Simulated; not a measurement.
## Single run: SrFeO$_{2}$

input.yaml:

```yaml
crystal:
  lattice:
    - [3.94768257, 0.0, 0.0]
    - [0.0, 3.94768257, 0.0]
    - [0.0, 0.0, 3.4370349]
  atoms:
    - { symbol: Sr, position: [0.5, 0.5, 0.5] }
    - { symbol: Fe, position: [0.0, 0.0, 0.0] }
    - { symbol: O, position: [0.5, 0.0, 0.0] }
    - { symbol: O, position: [0.0, 0.5, 0.0] }
  symmetry: { tolerance: 0.0003 }
kpoints:
  mp_grid: { grid: [5, 5, 5], shift: [0, 0, 0] }
magnetization:
  spin_polarized: false
scf:
  occupations: { method: gaussian, width: 0.1 }
hamiltonian:
  pseudopotentials: { kind: paw }
  xc: r2scan
  dispersion: d4
basis:
  ecutwfc: "450 eV"
output:
  forces: true
  stress: true
  eigenvalues: true
  write_density: true
  write_potential: true
  elf: true
  volumetric_format: npy
```

The command:

```bash
dft run input.yaml --threads 1 --pin off --max-ram 2560MiB --backend cpu --events-out ev --progress --plain --runs-dir out
```

Origin of the cell: a database entry, scaled a little.

Output (shortened):

```
SCF iter   1: F=—  HF=-9180.137990 eV  Δρ=2.09e-2  dr2=6.50e-2  dr2_τ=1.46e-1
SCF iter   2: F=—  HF=-9180.330985 eV  Δρ=1.51e-2  dr2=4.27e-2  dr2_τ=2.59e-3
SCF iter   3: F=—  HF=-9180.339646 eV  Δρ=1.04e-2  dr2=3.87e-2  dr2_τ=7.52e-4
SCF iter   4: F=—  HF=-9180.335416 eV  Δρ=3.79e-3  dr2=2.72e-3  dr2_τ=2.32e-4
SCF iter   5: F=—  HF=-9180.335271 eV  Δρ=1.10e-3  dr2=4.33e-4  dr2_τ=2.24e-5
SCF iter   6: F=—  HF=-9180.335349 eV  Δρ=5.11e-4  dr2=1.11e-4  dr2_τ=4.93e-6
SCF iter   7: F=—  HF=-9180.335344 eV  Δρ=1.59e-4  dr2=1.27e-5  dr2_τ=6.52e-7
SCF iter   8: F=—  HF=-9180.335347 eV  Δρ=9.88e-5  dr2=4.55e-6  dr2_τ=2.14e-7
SCF iter   9: F=—  HF=-9180.335346 eV  Δρ=1.45e-5  dr2=1.11e-7  dr2_τ=1.11e-8
SCF iter  10: F=—  HF=-9180.335346 eV  Δρ=2.01e-5  dr2=1.87e-7  dr2_τ=3.55e-9
SCF iter  11: F=-9180.335346 eV  HF=-9180.335346 eV  Δρ=3.01e-6  dr2=3.41e-9  dr2_τ=1.57e-10
SCF 1 converged in 11 iterations: F = -9180.335346 eV  dr2 = 3.41e-9
SCF converged after 11 iterations
Free energy (F): -9180.335346 eV
Harris-Foulkes:  -9180.335346 eV  (|F-HF|=1.87e-9)
Internal energy: -9180.316079 eV  (E = F + TS)
E sigma→0 (E₀):  -9180.325713 eV
Entropy (-TS):   -0.019267 eV (-4.817 meV/atom)
Fermi energy:    10.770941 eV
--- Per-component energies (eV) ---
  E_band       = -399.402172
  E_kinetic    = 945.299151
  E_local      = -4092.608123  (includes V_loc(G=0)·N_el)
  E_nonlocal   = 519.394645
  E_hartree    = 1590.917868
  E_xc         = -422.956822
  E_vxc        = -555.513133  (∫ρ·V_xc dr)
  E_paw        = -4411.742181  (= ΣΔE_a)
  E_vpaw       = -432.436774  (= ΣTr[D̂ρ^β])
  E_aug_tail   = 0.004504  (compensation charges beyond the density's cutoff)
  E_vtau       = 34.622344  (kinetic-family band-sum trace: ∫τ·v_τ [+ j·A + Jᵃ·Aᵃ] dr)
  E_ewald      = -3307.838554
  E_disp       = -0.287174  (pairwise vdW)
  E_core_change = -0.499393  (= ΣΔE_core)
  E_smearing   = -0.019267  (= −TS)
  Σ components = -9180.335346   (vs F -9180.335346, Δ=0.00e0)
--- Forces (eV/Å), atoms counted from 1 ---
  atom   1  Sr     0.000000     0.000000     0.000000
  atom   2  Fe    -0.000000    -0.000000     0.000000
  atom   3  O      0.000000    -0.000000     0.000000
  atom   4  O      0.000000     0.000000     0.000000
  max |Σ_I F_I| component: 0.0 eV/Å
--- Stress (GPa, compression-positive) ---
      -17.769671       0.000000       0.000000
        0.000000     -17.769671       0.000000
        0.000000       0.000000      -0.366806
  P = ⅓ Tr σ = -11.9687 GPa (-119.687 kbar)
```

Caveats: no spin polarisation, so a magnetic state may lie lower; the cutoff lies below the datasets' advice; the k mesh is coarse if the cell is a metal.

It ran for 3.7 s on 1 thread of Intel(R) Xeon(R) Platinum 8488C (Sapphire Rapids) (shared host), peak memory 0.48 GiB, from the program's own first density.
